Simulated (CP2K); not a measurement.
**Ir in CP2K: the effect of functional**

The system is Ir.

```
CELL_PARAMETERS angstrom
2.70907 0.00000 0.00000
1.35453 2.34612 0.00000
1.35453 0.78204 2.21194
ATOMIC_POSITIONS crystal
Ir 0.00000 0.00000 0.00000
```

Alike in all runs:

* Program: CP2K 2026.2
* Task: band structure
* Potentials or basis: POTENTIAL_UZH Ir GTH-PBE-q17; TZVP-MOLOPT-PBE-GTH basis
* Density cutoff: 9184 eV
* k mesh: 12 × 12 × 12
* Occupations: fermi-dirac, width 0.05 eV
* Spin: no spin polarisation

Question: One run gave: pressure 2.6 GPa. Which functional did it use?
A. vdW-DF-cx
B. vdW-DF2
C. OLYP
D. PBEsol
E. r2SCAN

Answer: E.

| functional | pressure (GPa) |
| --- | --- |
| LDA | -6.2 |
| PBEsol | -1.7 |
| OLYP | 0.1 |
| vdW-DF-cx | 0.9 |
| vdW-DF2 | 38.1 |
| r2SCAN | 2.6 |

Caveats: the potentials were made for another functional, which shifts forces and pressure; the basis of atomic orbitals isn't converged, which shifts pressures, moduli and gaps; the pressure on the cell as given is tens of GPa (some runs).

Runs at the PBE level aren't shown here.

Time and hardware: 6 timed runs behind this took 1.7 to 3.6 min of wall time each (median 1.8 min), on one thread of Arm Neoverse V2. For example: PBEsol band structure, 1.7 min; r2SCAN band structure, 3.6 min. This isn't a like-for-like benchmark. The hosts were shared with other jobs, which can slow a run.
